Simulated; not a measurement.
CuF2:

```
Cu F
1.0
     3.32000    0.00000    0.00000
     0.00000    4.54000    0.00000
    -2.78687    0.00000    4.55893
Cu F
2 4
Direct
  0.00000 0.50000 0.50000
  0.00000 0.00000 0.00000
  0.25600 0.20000 0.80000
  0.74400 0.70000 0.70000
  0.74400 0.80000 0.20000
  0.25600 0.30000 0.30000
```

Base run:

| Item | Value |
| --- | --- |
| Program | unnamed code |
| Functional | PBEsol |
| Potentials or basis | built-in PAW |
| Cutoff | 420 eV (not typed: the program's choice for these potentials) |
| k mesh | 9 × 6 × 6 |
| Occupations | fermi-dirac, width 0.05 eV |
| Spin | no spin polarisation |
| Hubbard terms | Cu d U = 3 eV |

Its results: band gap on the k mesh none (metal or under the smearing width); pressure -0.7 GPa; largest force 0.275 eV/Å.

**Question.** After a change of settings the same cell gave: band gap on the k mesh none (metal or under the smearing width); pressure 0.4 GPa; largest force 0.245 eV/Å. Which change was it?
A. hubbard terms from Cu d U = 3 eV to Cu d U = 4 eV
B. hubbard terms from Cu d U = 3 eV to none; hubbard projectors from ortho-atomic (the default) to none
C. hubbard terms from Cu d U = 3 eV to Cu d U = 8 eV

**Answer.** C.

Caveats: the run has no spin polarisation; U without spin polarisation on a metal has little footing; the PAW data sets come from PBE, with cores solved anew for the run's functional, which leaves a small shift of forces and pressure.

Wall times with 6 atoms in the input: PBEsol band structure, 5.7 s; PBEsol+U band structure (7 runs), 6.7 to 8.1 s each. They ran on 2 threads of AMD EPYC 9R45 (Zen 5). Launch command: `dft run input.yaml --threads 2 --pin off --max-ram 5632MiB --backend cpu --events-out ev --progress --plain --runs-dir out`. The times give a sense of scale, and aren't a controlled comparison. The hosts were shared with other jobs. The program was a development build.
